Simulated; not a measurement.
input.yaml

```yaml
crystal:
  lattice:
    - [1.9084817622, 1.1018624592, 5.8513913021]
    - [-1.9084817622, 1.1018624592, 5.8513913021]
    - [0.0, -2.2037249183, 5.8513913021]
  atoms:
    - { symbol: Cd, position: [0.0, 0.0, 0.0] }
    - { symbol: Cl, position: [0.7521046579, 0.7521046579, 0.7521046579] }
    - { symbol: Cl, position: [0.2478953421, 0.2478953421, 0.2478953421] }
basis:
  ecutwfc: 420
kpoints:
  mp_grid: { grid: [9, 9, 9] }
hamiltonian:
  xc: pbe
scf:
  occupations: { method: gaussian, width: 0.02 }
output:
  forces: true
  stress: true
  eigenvalues: true
```

Launched with
```bash
dft run input.yaml --threads 1 --pin off --max-ram 1331MiB --backend cpu --events-out ev --progress --plain --runs-dir out
```

Method: DFT PBE, scalar-relativistic, plane waves, PAW.

Part of what the program printed, abridged:

```
Pseudopotentials: kind: paw
Pseudopotential: Cd, paw, valence charge 20, recommended cutoff 420 eV (normal)
Pseudopotential: Cl, paw, valence charge 7, recommended cutoff 420 eV (normal)
Functional definition: PBE
Crystal: 3 atoms, lattice volume = 73.829 Å³
Basis set: ecut = 420 eV, 1453 PW (Γ), FFT grids on a1−a3, a2−a3, a3, exchange–correlation on 54×54×90 points (8 copies of the dense FFT grid, shifted against one another)
Bands: 21, of which v1, the nominal top of the filled ones, is band 17 counted from 1 (16 counted from 0)
Symmetry: 12 space group operations
Space group: R-3m (ITA 166), of the structure as read, at distance tolerance 4.2e-5 Å
k-points: 85 of 729
Initial density: superposition of atomic densities (neutral atoms: chi_scale 0, normalization atom), corrected by the library's trained network
Initial wavefunctions: pseudopotential atomic-orbital guess
Functional: x = pbe(κ = 0.804, μ = 0.21951497), c = pbe(β = 0.06672455)
SCF iter   1: F=—  HF=-10416.693608 eV  |F-HF|=—  |Δ(HF+E_count)|=         —  Δρ=4.00e-4  dr2=5.83e-5  ethr=1.77e-3  ⟨swp⟩=6.1  Hψ=8206  notcnv=0
SCF iter   2: F=—  HF=-10416.694686 eV  |F-HF|=—  |Δ(HF+E_count)|=   1.08e-3  Δρ=2.61e-4  dr2=2.93e-5  ethr=1.72e-7  ⟨swp⟩=3.0  Hψ=4894  notcnv=0
SCF iter   3: F=—  HF=-10416.694702 eV  |F-HF|=—  |Δ(HF+E_count)|=   1.59e-5  Δρ=1.22e-4  dr2=4.43e-6  ethr=8.63e-8  ⟨swp⟩=2.0  Hψ=2286  notcnv=0
SCF iter   4: F=—  HF=-10416.694713 eV  |F-HF|=—  |Δ(HF+E_count)|=   1.10e-5  Δρ=1.84e-5  dr2=3.11e-7  ethr=1.30e-8  ⟨swp⟩=2.0  Hψ=2890  notcnv=0
SCF iter   5: F=-10416.694713 eV  HF=-10416.694713 eV  |F-HF|=1.34e-8  |Δ(HF+E_count)|=   1.89e-7  Δρ=8.20e-6  dr2=6.37e-8  ethr=9.14e-10  ⟨swp⟩=2.0  Hψ=2713  notcnv=0
SCF iter   6: F=-10416.694713 eV  HF=-10416.694713 eV  |F-HF|=3.28e-9  |Δ(HF+E_count)|=   1.48e-8  Δρ=2.88e-6  dr2=7.33e-9  ethr=1.87e-10  ⟨swp⟩=2.1  Hψ=6172  notcnv=0
SCF 1 converged in 6 iterations: F = -10416.694713 eV  dr2 = 7.33e-9
SCF converged after 6 iterations
Free energy (F): -10416.694713 eV
Harris-Foulkes:  -10416.694713 eV  (|F-HF|=3.28e-9)
Internal energy: -10416.694713 eV  (E = F + TS)
E sigma→0 (E₀):  -10416.694713 eV
Fermi energy:    5.740375 eV
--- Per-component energies (eV) ---
  E_band       = -562.795997
  E_kinetic    = 826.266700
  E_local      = -4933.701912  (includes V_loc(G=0)·N_el)
  E_nonlocal   = 92.497742
  E_hartree    = 2226.581626
  E_xc         = -389.938411
  E_vxc        = -464.270365  (∫ρ·V_xc dr)
  E_paw        = -5403.634019  (= ΣΔE_a)
  E_vpaw       = -536.751928  (= ΣTr[D̂ρ^β])
  E_aug_tail   = 0.000194  (compensation charges beyond the density's cutoff)
  E_ewald      = -2834.766635
  E_smearing   =  0.000000  (= −TS)
--- Forces (eV/Å), atoms counted from 1 ---
  atom   1  Cd     0.00000000     0.00000000     0.00000000
  atom   2  Cl     0.00000000     0.00000000    -0.27605798
  atom   3  Cl     0.00000000     0.00000000     0.27605798
--- Stress (GPa, compression-positive) ---
        1.537812       0.000000       0.000000
        0.000000       1.537812       0.000000
        0.000000       0.000000       0.575943
  P = ⅓ Tr σ = 1.2172 GPa (12.172 kbar)
--- Band table (eV; the first three rows and the last of 85) ---
  k-point 0: bands = ["-96.1476", "-57.2350", "-57.2350", "-57.2269", "-9.6865", "-8.9825", "-2.4797", "-2.4797", "-2.3526", "-2.1008", "-2.1008", "0.8958", "3.4905", "3.4905", "3.8124", "3.8505", "3.8505", "7.4279", "10.3035", "13.2126", "13.2126"]
  k-point 1: bands = ["-96.1476", "-57.2351", "-57.2350", "-57.2269", "-9.6305", "-8.9844", "-2.4560", "-2.4477", "-2.3165", "-2.1116", "-2.1031", "0.9385", "3.1050", "3.4141", "3.4782", "3.8142", "3.9027", "7.8512", "10.7130", "12.6206", "13.3864"]
  k-point 2: bands = ["-96.1475", "-57.2356", "-57.2351", "-57.2269", "-9.4825", "-8.9899", "-2.4088", "-2.3853", "-2.2113", "-2.1368", "-2.0925", "1.0395", "2.4261", "2.8582", "3.2007", "3.7486", "3.8183", "8.6038", "11.4000", "12.1731", "13.7430"]
  k-point 84: bands = ["-96.1476", "-57.2351", "-57.2350", "-57.2269", "-9.4306", "-9.2175", "-2.4570", "-2.4520", "-2.2685", "-2.1121", "-2.1028", "1.4097", "2.6652", "3.1986", "3.2450", "3.7511", "3.9826", "8.7254", "10.7780", "13.1280", "13.6607"]
```

The calculation finished and met its thresholds.

 The cell holds layers, and where no dispersion correction was added their binding is poorly described.

Time and hardware: the PBE single point behind this (3 atoms in its input) took 2.5 s on one thread (processor not recorded). The program was a development build.
